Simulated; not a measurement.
## Be: the effect of functional

Be:

```xyz
2
Lattice="2.2853 0.0000 0.0000 -1.1426 1.9791 0.0000 0.0000 0.0000 3.5842" Properties=species:S:1:pos:R:3 pbc="T T T"
Be    1.1427    0.6597    2.6882
Be    0.0000    1.3194    0.8961
```

Alike in all runs:

- Program: an electronic-structure code
- Task: band structure
- Potentials or basis: all-electron LAPW, scalar-relativistic
- Basis error allowed: 0.001 eV/atom
- k mesh: 13 × 13 × 8
- Occupations: fermi-dirac, width 0.05 eV
- Spin: no spin polarisation

Question: One run gave: pressure -3.9 GPa. Which functional did it use?
A. PBEsol
B. PBE
C. r2SCAN
D. LDA

Answer: A.

| functional | cutoff | pressure (GPa) |
| --- | --- | --- |
| PBEsol | 140 eV (chosen from the basis error) | -3.9 |
| LDA | 141 eV (chosen from the basis error) | -8.3 |
| r2SCAN | 140 eV (chosen from the basis error) | -2.8 |
| PBE | 140 eV (chosen from the basis error) | -2.8 |

Run times: 4 timed runs behind this (inputs of 2 atoms) took 1.9 to 2.5 s of wall time each, on one thread of Arm Neoverse V2. The hosts were shared, so the times are rough. The program was a development build.
